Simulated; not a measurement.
# MoTe2 (Pmn2_1): from the first guess to the electronic structure

What volume does MoTe2 (Pmn2_1) take, and is it a metal or an insulator at this level? The pressure is brought towards zero step by step, and the electronic structure follows.

Computed with an electronic-structure code (DFT PBE, scalar-relativistic, plane waves, PAW, unless a step's input says otherwise).

The runs add the D3(BJ) dispersion term to the functional named.

**Measured values to compare with.**

Measured properties of orthorhombic Td-MoTe₂ (Pmn2₁)

Single-crystal X-ray diffraction at 100 K, on annealed crystals grown from a Te-rich flux, gives a = 3.4582 ± 0.001, b = 6.3043 ± 0.0018 and c = 13.859 ± 0.004 Å, with a volume of 302.1 ± 0.2 Å³ for four formula units [1]. Neutron diffraction on quenched powder containing a little metallic Te gives 302.500 ± 0.013 Å³ at 3 K [2]. The colder cell is the larger, against normal thermal expansion, so the difference probably reflects sample or calibration. A synchrotron powder value of 299.24 ± 0.15 Å³ at 95 K [3] is doubtful: it comes from a poor single-phase fit to a powder in which phases coexist. Thermal expansion and zero-point motion make the measured cells slightly larger than a static one.

High-pressure X-ray diffraction at 135 K, on a crystal in helium, shows Td turning into monoclinic 1T′ at about 0.8 GPa on compression and reverting at about 0.4 GPa on release [7]. The hysteresis means that neither figure is an equilibrium pressure.

Polarized Raman scattering at 150 K, on cleaved vapour-transport crystals, gives these modes in cm⁻¹, among others [4]:
- A₁: about 13 (interlayer shear along b), 77, 112.5, 128 (out-of-plane) and 165
- A₂: 96, 108, 188 and 194
- B₁: 92 and 115
- B₂: 88 and 159

The assignments rest on symmetry analysis and comparison with calculation [4]. Another A₁ mode lies within a few cm⁻¹ of the one at 128 cm⁻¹ [4], so the two are easily interchanged.

Quantum oscillations with the field along c give two main frequencies, 231 T (α) and 242 T (β), in both Shubnikov–de Haas and de Haas–van Alphen signals [5]. The same pair reported at 2 K [6] is probably not an independent determination. The cyclotron masses are 0.85 m₀ (α) and 0.8 m₀ (β) for this direction, and about 1.5 m₀ for both orbits with the field along a [5].

Low-temperature heat capacity of a single crystal gives an electronic coefficient of about 2.6 mJ/(mol K²) and a Debye temperature of about 120 K [6]. The latter depends on convention: counting three atoms per formula unit instead of one raises it by a factor of about 1.4. Many-body interactions generally raise both the electronic coefficient and the cyclotron masses above their bare band values.

Resistivity shows superconductivity that depends on sample quality: the transition midpoint rises from about 0.13 K to about 0.435 K between flux-grown crystals of lowest and highest resistivity ratio [5]. A vapour-transport crystal has its onset near 0.3 K and reaches zero resistance at 0.10 K [7].

Reflectivity, converted by Kramers–Kronig analysis, gives peaks in the in-plane optical conductivity at 50, 100 and 550 meV [8]. The lower two are ascribed to flat bands around Γ, while the third is not reproduced by the source's own calculation [8]. The light was unpolarized, so the comparison is with the average of the a and b responses [8].

Sources

[1] "MoTe2: A Type-II Weyl Topological Metal" (2015, arXiv:1511.07440)
[2] "Mechanical control of crystal symmetry and superconductivity in Weyl semimetal MoTe$_2$" (2018, arXiv:1804.09093)
[3] "An Assessment of Thermally Driven Local Structural Phase Changes in 1$T$$'$- MoTe$_2$" (2023, arXiv:2312.03267)
[4] "Raman signatures of inversion symmetry breaking and structural phase transition in type-II Weyl semimetal MoTe2" (2016, arXiv:1606.05071)
[5] "Bulk Fermi-surface of the Weyl type-II semi-metallic candidate MoTe2" (2016, arXiv:1605.09065)
[6] "Transport properties of semimetallic transition metal dichalcogenides" (2018, arXiv:1807.08227)
[7] "Superconductivity in Weyl Semimetal Candidate MoTe2" (2015, arXiv:1508.03502)
[8] "Optical evidence of type-II Weyl semimetals MoTe$_2$ and WTe$_2$" (2019, arXiv:1902.09888)

Compared below:

“Transport properties of semimetallic transition metal dichalcogenides”, 2018, arxiv:1807.08227 reports, for a bulk crystal of MoTe2 at 12 K: lattice constant a 3.464 Å.

From “Superconductivity in Weyl Semimetal Candidate MoTe2”, 2015, arxiv:1508.03502, for a bulk crystal of MoTe2 at 120 K: lattice constant c 13.889 ± 0.006 Å.

The results are compared with them further down.

**1. The structure to begin with**

Symmetry: Pmn2_1, No. 31, orthorhombic system. The conventional cell has a = 3.477 Å, b = 6.335 Å, c = 13.889 Å, α = 90.00°, β = 90.00°, γ = 90.00°. Around Mo (site symmetry m) lie 6 Te at 2.70 to 2.81 Å and 2 Mo at 2.90 Å. Mo (site symmetry m) is surrounded by 6 Te at 2.71 to 2.82 Å and 2 Mo at 2.90 Å. Te (site symmetry m) has 3 Mo at 2.71 Å as nearest neighbours. Around Te (site symmetry m) lie 3 Mo at 2.81 to 2.82 Å. Te (site symmetry m) has 3 Mo at 2.70 to 2.71 Å as nearest neighbours. Te (site symmetry m) has 3 Mo at 2.81 Å as nearest neighbours.

Coordinates:

```
CELL_PARAMETERS angstrom
3.47700 0.00000 0.00000
0.00000 6.33500 0.00000
0.00000 0.00000 13.88900
ATOMIC_POSITIONS crystal
Mo 0.00000 0.60520 0.50030
Mo 0.50000 0.39480 0.00030
Mo 0.00000 0.03010 0.01470
Mo 0.50000 0.96990 0.51470
Te 0.00000 0.86260 0.65570
Te 0.50000 0.13740 0.15570
Te 0.00000 0.64050 0.11250
Te 0.50000 0.35950 0.61250
Te 0.00000 0.29000 0.85930
Te 0.50000 0.71000 0.35930
Te 0.00000 0.21600 0.40270
Te 0.50000 0.78400 0.90270
```

**2. Relaxing cell and atoms**

The input, input.yaml:

```yaml
crystal:
  lattice:
    - [3.477, 0.0, 0.0]
    - [0.0, 6.335, 0.0]
    - [0.0, 0.0, 13.889]
  atoms:
    - { symbol: Mo, position: [0.0, 0.6052, 0.5003] }
    - { symbol: Mo, position: [0.5, 0.3948, 0.0003] }
    - { symbol: Mo, position: [0.0, 0.0301, 0.0147] }
    - { symbol: Mo, position: [0.5, 0.9699, 0.5147] }
    - { symbol: Te, position: [0.0, 0.8626, 0.6557] }
    - { symbol: Te, position: [0.5, 0.1374, 0.1557] }
    - { symbol: Te, position: [0.0, 0.6405, 0.1125] }
    - { symbol: Te, position: [0.5, 0.3595, 0.6125] }
    - { symbol: Te, position: [0.0, 0.29, 0.8593] }
    - { symbol: Te, position: [0.5, 0.71, 0.3593] }
    - { symbol: Te, position: [0.0, 0.216, 0.4027] }
    - { symbol: Te, position: [0.5, 0.784, 0.9027] }
basis:
  ecutwfc: 420
  ecutrho_ratio: 4
kpoints:
  mp_grid: { grid: [8, 4, 2] }
hamiltonian:
  xc: pbe
  dispersion: d3bj
scf:
  occupations: { method: gaussian, width: 0.05 }
output:
  forces: true
  stress: true
  eigenvalues: true
relax:
  f_tol: 0.01
  max_steps: 60
  cell: { stress_tol: 0.04 }
```

Run with:

```bash
> dft run input.yaml --threads 4 --pin off --max-ram 10240MiB --backend cpu --events-out ev --progress --plain --runs-dir out
```

Log:

```text
Warning: RAYON_NUM_THREADS=4 ignored (pool sized by the plan → 4); use --threads N
Engine: dft, x86_64-unknown-linux-gnu
Pseudopotentials: kind: paw
Pseudopotential: Mo, paw, valence charge 14, recommended cutoff 420 eV (normal), Mo.paw
Pseudopotential: Te, paw, valence charge 16, recommended cutoff 420 eV (normal), Te.paw
Functional definition: PBE
  parameter kappa = 0.804
  parameter beta = 0.06672455060314922
  exchange = pbe_x(kappa = kappa, mu = beta*pi^2/3)
  correlation = pbe_c(beta = beta)
Crystal: 12 atoms, lattice volume = 305.930 Å³
Basis set: ecut = 420 eV, 5937 PW (Γ), exchange–correlation on 48×90×192 points (8 copies of the dense FFT grid, shifted against one another)
Bands: 111, of which v1, the nominal top of the filled ones, is band 92 counted from 1 (91 counted from 0)
Symmetry: 4 space group operations
Space group: Pmn21 (ITA 31), of the structure as read, at distance tolerance 6.7e-5 Å
k-points: 30 of 64
Non-local potential: Mo, projectors of the file, l = 0: 3, l = 1: 2, l = 2: 2, l = 3: 1
Non-local potential: Te, projectors of the file, l = 0: 2, l = 1: 2, l = 2: 2, l = 3: 2
PAW form: soft (Blöchl's): semilocal exchange-correlation on the pseudo side does not see the compensation charge
PAW one-centre angular grid: Mo, 590 points (default); XC on 64 Gauss nodes
PAW one-centre angular grid: Te, 590 points (default); XC on 64 Gauss nodes
Initial density: superposition of atomic densities (neutral atoms: chi_scale 0, normalization atom), corrected by the library's trained network
Initial wavefunctions: pseudopotential atomic-orbital guess
Functional: x = pbe(κ = 0.804, μ = 0.2195149727645171), c = pbe(β = 0.06672455060314922)
SCF iter   1: F=—  HF=-75672.935553 eV  |F-HF|=—  |Δ(HF+E_count)|=         —  Δρ=4.77e-3  dr2=9.05e-2  ethr=1.77e-3  ⟨swp⟩=6.2  Hψ=12174  notcnv=0  defer=32
preconditioner: auto → LDOS  [metal: Δε(μ)=0.010 eV  Ē_g=7.200 eV  σ=0.050 eV  W_gap=0.11  n_scr=88 (ndim 8)  ℏωp=18.0 eV  f_vac=0.029  D(μ)=4.18/eV (n_scr^D=16)  β→1.0]
SCF iter   2: F=—  HF=-75672.961794 eV  |F-HF|=—  |Δ(HF+E_count)|=   2.62e-2  Δρ=3.68e-3  dr2=1.65e-1  ethr=4.92e-5  ⟨swp⟩=2.0  Hψ=5062  notcnv=0  defer=387
SCF iter   3: F=—  HF=-75672.946094 eV  |F-HF|=—  |Δ(HF+E_count)|=   1.57e-2  Δρ=8.95e-4  dr2=8.32e-3  ethr=4.92e-5  ⟨swp⟩=2.0  Hψ=3960  notcnv=0  defer=387
SCF iter   4: F=—  HF=-75672.945251 eV  |F-HF|=—  |Δ(HF+E_count)|=   8.43e-4  Δρ=1.83e-4  dr2=1.75e-4  ethr=4.52e-6  ⟨swp⟩=2.0  Hψ=3732  notcnv=0  defer=387
SCF iter   5: F=—  HF=-75672.945204 eV  |F-HF|=—  |Δ(HF+E_count)|=   4.71e-5  Δρ=3.82e-5  dr2=9.41e-6  ethr=9.49e-8  ⟨swp⟩=2.0  Hψ=5467  notcnv=0  defer=387
SCF iter   6: F=—  HF=-75672.945249 eV  |F-HF|=—  |Δ(HF+E_count)|=   4.44e-5  Δρ=1.08e-5  dr2=5.42e-7  ethr=5.12e-9  ⟨swp⟩=2.0  Hψ=5733  notcnv=0  defer=371
SCF iter   7: F=-75672.945249 eV  HF=-75672.945249 eV  |F-HF|=3.87e-8  |Δ(HF+E_count)|=   1.93e-7  Δρ=4.28e-6  dr2=8.64e-8  ethr=5.43e-11  ⟨swp⟩=11.7  Hψ=15729  notcnv=0
SCF 1 converged in 7 iterations: F = -75672.945249 eV  dr2 = 8.64e-8
relax step   1: F+E_penalty+E_count = -75672.94524866 eV  Δ(F+E_penalty+E_count) = +0.000e0 eV  max|allowed force component| = 1.212e-1 eV/Å  Δτ_max = 0.0000 Å  P = -1.474 GPa  Ω = 305.930 Å³  (7 SCF iters, dr2 threshold 1.00e-7 eV, accepted)
[... from here on, the SCF cycles and remarks between the steps are left out ...]
relax step   2: F+E_penalty+E_count = -75672.81414870 eV  Δ(F+E_penalty+E_count) = +1.311e-1 eV  max|allowed force component| = 5.401e-1 eV/Å  Δτ_max = 0.1460 Å  P = +3.356 GPa  Ω = 277.743 Å³  energy of the carried Pulay correction = +5.704e-3 eV  (7 SCF iters, dr2 threshold 1.20e-6 eV, rejected (line search))
relax step   3: F+E_penalty+E_count = -75673.01681480 eV  Δ(F+E_penalty+E_count) = -7.157e-2 eV  max|allowed force component| = 8.263e-2 eV/Å  Δτ_max = 0.0570 Å  P = -0.345 GPa  Ω = 296.087 Å³  energy of the carried Pulay correction = +1.931e-3 eV  (10 SCF iters, accepted)
relax step   4: F+E_penalty+E_count = -75673.04387215 eV  Δ(F+E_penalty+E_count) = -2.706e-2 eV  max|allowed force component| = 1.270e-1 eV/Å  Δτ_max = 0.0397 Å  P = +0.250 GPa  Ω = 291.386 Å³  energy of the carried Pulay correction = +2.876e-3 eV  (6 SCF iters, dr2 threshold 1.20e-6 eV, accepted)
relax step   5: F+E_penalty+E_count = -75673.04679692 eV  Δ(F+E_penalty+E_count) = -2.925e-3 eV  max|allowed force component| = 3.644e-2 eV/Å  Δτ_max = 0.0143 Å  P = -0.074 GPa  Ω = 290.971 Å³  energy of the carried Pulay correction = +2.960e-3 eV  (5 SCF iters, dr2 threshold 1.01e-6 eV, accepted)
relax step   6: F+E_penalty+E_count = -75673.04721986 eV  Δ(F+E_penalty+E_count) = -4.229e-4 eV  max|allowed force component| = 9.623e-3 eV/Å  Δτ_max = 0.0061 Å  P = -0.043 GPa  Ω = 291.519 Å³  energy of the carried Pulay correction = +2.849e-3 eV  (5 SCF iters, dr2 threshold 8.30e-8 eV, accepted)
relax step   7: F+E_penalty+E_count = -75673.04734104 eV  Δ(F+E_penalty+E_count) = -1.212e-4 eV  max|allowed force component| = 3.734e-3 eV/Å  Δτ_max = 0.0045 Å  P = +0.007 GPa  Ω = 291.290 Å³  energy of the carried Pulay correction = +2.895e-3 eV  (6 SCF iters, dr2 threshold 9.30e-9 eV, accepted)
relax step   8: F+E_penalty+E_count = -75673.04452755 eV  Δ(F+E_penalty+E_count) = +2.813e-3 eV  max|allowed force component| = 3.746e-3 eV/Å  Δτ_max = 0.0000 Å  P = +0.007 GPa  Ω = 291.290 Å³  stress off target by 1.41e-2 GPa  SCF on the basis re-selected at this cell (its energy is not comparable with the rows above)  (7 SCF iters)
basis re-selected at this cell: Δ(F+E_penalty+E_count) = +2.813e-3 eV, ΔP = +0.000 GPa vs the last step (what re-selecting the basis moved, of the pressure what is left beyond the Pulay correction that the steps carried, after the strain that the cell walked since its last selection, with what the two solves' SCF thresholds leave and, on support functions, any second-order correction that the steps lacked; it is no measure of the basis error at this ecutwfc). The dense FFT grid was sized anew with the basis: this SCF ran on 24×45×90 points, the steps before it on 24×45×96, so part of this shift can come from that change (see relax.cell in the input reference). This SCF's stress stands 1.41e-2 GPa from its target on what of the cell is left free (relax.cell.stress_tol is 4.00e-2 GPa) and its largest allowed force component is 3.75e-3 eV/Å (relax.f_tol is 1.00e-2 eV/Å): within both
SCF converged after 7 iterations
Free energy (F): -75673.044528 eV
Harris-Foulkes:  -75673.044528 eV  (|F-HF|=1.46e-11)
Internal energy: -75673.039842 eV  (E = F + TS)
E sigma→0 (E₀):  -75673.042185 eV
Entropy (-TS):   -0.004686 eV (-0.390 meV/atom)
Fermi energy:    13.331225 eV
--- Per-component energies (eV) ---
  E_band       = -2199.566872
  E_kinetic    = 3221.070846
  E_local      = -13969.122459  (includes V_loc(G=0)·N_el)
  E_nonlocal   = -1906.256450
  E_hartree    = 7915.544487
  E_xc         = -1733.322292
  E_vxc        = -1756.326206  (∫ρ·V_xc dr)
  E_paw        = -50107.344768  (= ΣΔE_a)
  E_vpaw       = -3620.020270  (= ΣTr[D̂ρ^β])
  E_aug_tail   = -0.001225  (compensation charges beyond the density's cutoff)
  E_ewald      = -19086.986520
  E_disp       = -6.621459  (pairwise vdW)
  E_smearing   = -0.004686  (= −TS)
  E_closure    = 0.000000  (closes the sum)
  Σ components = -75673.044528   (vs F -75673.044528, Δ=0.00e0)
--- Forces (eV/Å), atoms counted from 1 ---
  atom   1  Mo     0.00000000     0.00349015    -0.00031612
  atom   2  Mo     0.00000000    -0.00349015    -0.00031612
  atom   3  Mo     0.00000000     0.00374629     0.00041188
  atom   4  Mo     0.00000000    -0.00374629     0.00041188
  atom   5  Te     0.00000000     0.00070569     0.00025017
  atom   6  Te     0.00000000    -0.00070569     0.00025017
  atom   7  Te     0.00000000    -0.00024386     0.00085009
  atom   8  Te     0.00000000     0.00024386     0.00085009
  atom   9  Te     0.00000000    -0.00097092     0.00039181
  atom  10  Te     0.00000000     0.00097092     0.00039181
  atom  11  Te     0.00000000    -0.00070091    -0.00158780
  atom  12  Te     0.00000000     0.00070091    -0.00158780
  max |Σ_I F_I| component: 6.56e-8 eV/Å
--- Stress (GPa, compression-positive) ---
        0.014064       0.000000       0.000000
        0.000000       0.005791      -0.000000
        0.000000      -0.000000       0.001815
  P = ⅓ Tr σ = 0.0072 GPa (0.072 kbar)
--- Band table (eV; the first three rows and the last of 30) ---
  k-point 0: bands = ["-47.7901", "-47.7901", "-47.7313", "-47.7313", "-23.8208", "-23.8201", "-23.8098", "-23.8090", "-23.8055", "-23.8046", "-23.7962", "-23.7955", "-23.7829", "-23.7823", "-23.7709", "-23.7683", "-23.7652", "-23.7651", "-23.7595", "-23.7591", "-23.7539", "-23.7538", "-23.7538", "-23.7514", "-23.7467", "-23.7465", "-23.7449", "-23.7436", "-23.7401", "-23.7398", "-23.7329", "-23.7317", "-23.7185", "-23.7184", "-23.7053", "-23.7052", "-23.6854", "-23.6851", "-23.6756", "-23.6755", "-23.6698", "-23.6696", "-23.6627", "-23.6626", "-22.0439", "-22.0439", "-21.9479", "-21.9479", "-21.9356", "-21.9356", "-21.7871", "-21.7871", "-21.7800", "-21.7798", "-21.6261", "-21.6261", "-0.1418", "0.3526", "0.7603", "1.5566", "1.7388", "1.9801", "2.0595", "2.3765", "7.1303", "7.2601", "7.6096", "7.9722", "8.5434", "8.8500", "8.9485", "9.1289", "9.5233", "10.6109", "10.6311", "10.6940", "10.7406", "10.7664", "11.0943", "11.1635", "11.2685", "11.4522", "11.8352", "12.0005", "12.2503", "12.4521", "12.6436", "12.8307", "12.9443", "13.0643", "13.4020", "13.7000", "13.7168", "13.9298", "14.0726", "14.2147", "14.3716", "15.1076", "15.1797", "15.2207", "15.5345", "16.0643", "16.0733", "16.2304", "16.2705", "16.5104", "16.6966", "16.9836", "17.7795", "17.8823", "18.3741"]
[... 3 lines left out ...]
--- Relaxed structure (7 steps of the walk, 6 accepted, 1 SCFs on fresh bases) ---
  F+E_penalty+E_count = -75673.04452755 eV   max|allowed force component| = 3.746e-3 eV/Å   (the final SCF, on the basis selected at the relaxed cell)
  cell:  # Å, volume = 291.2904 Å³
    - [3.468100347054383, 2.3258736856671646e-19, 1.7391717099664313e-33]
    - [4.237678975755389e-19, 6.343581003284125, -1.3580245017425542e-34]
    - [6.94718316931946e-33, -2.977364215422626e-34, 13.240369333941535]
  atoms:
    - { symbol: Mo, position: [1.750605677038461e-19, 0.6034691231482858, 0.5006315925717703] }
    - { symbol: Mo, position: [0.5, 0.39653087685171395, 0.0006315925717702772] }
    - { symbol: Mo, position: [-3.20519199566917e-19, 0.03326907039853094, 0.0146139551765609] }
    - { symbol: Mo, position: [0.5, 0.9667309296014688, 0.5146139551765609] }
    - { symbol: Te, position: [2.7774580842045147e-19, 0.859853843074079, 0.6628905477538239] }
    - { symbol: Te, position: [0.5, 0.14014615692592083, 0.16289054775382414] }
    - { symbol: Te, position: [-3.239503616664919e-19, 0.6437029953373707, 0.11415800081419694] }
    - { symbol: Te, position: [0.5, 0.35629700466262904, 0.6141580008141971] }
    - { symbol: Te, position: [-3.8468451545337594e-19, 0.2938034923098015, 0.8524651442075926] }
    - { symbol: Te, position: [0.5, 0.7061965076901984, 0.3524651442075926] }
    - { symbol: Te, position: [1.9401830657352433e-19, 0.21408168224254254, 0.4004407594760552] }
    - { symbol: Te, position: [0.5, 0.7859183177574572, 0.900440759476055] }
```

It took 5.8 min on 4 threads of Intel Xeon at 2.10GHz (Emerald Rapids), shared host; peak memory 1.5 GiB.

Relaxation path:

```
step  energy from step 1 (meV/atom)  largest force component (eV/Å)  pressure (GPa)  volume (Å³/atom)
   1                            0.0                           0.121           -1.47            25.494
   2                           10.9                           0.540            3.36            23.145
   3                           -6.0                           0.083           -0.35            24.674
   4                           -8.2                           0.127            0.25            24.282
   5                           -8.5                           0.036           -0.07            24.248
   6                           -8.5                           0.010           -0.04            24.293
   7                           -8.5                           0.004            0.01            24.274
   8                           -8.3                           0.004            0.01            24.274
```

Step 1 is the start. Step 2 was tried and not accepted. Step 8 repeats the geometry before it on a plane-wave basis chosen anew for the final cell, which shifts the energy by +0.2 meV/atom. The run keeps the 4 symmetry operations that it found, so it can't reach a distortion that breaks them.

This gives: volume 24.274 Å³/atom, pressure 0.01 GPa, a metal on this mesh.

**3. The cell, before and after**

The cell before and after:

| cell as typed | before | after | change |
| --- | --- | --- | --- |
| a (Å) | 3.477 | 3.468 | -0.3 % |
| b (Å) | 6.335 | 6.344 | +0.1 % |
| c (Å) | 13.889 | 13.240 | -4.7 % |
| volume (Å³/atom) | 25.494 | 24.274 | -4.8 % |
| shortest distance (Å) | 2.702 | 2.695 | -0.3 % |
| space group | Pmn2_1 | Pmn2_1 | same |

(Part 1 of 2 ends here.)
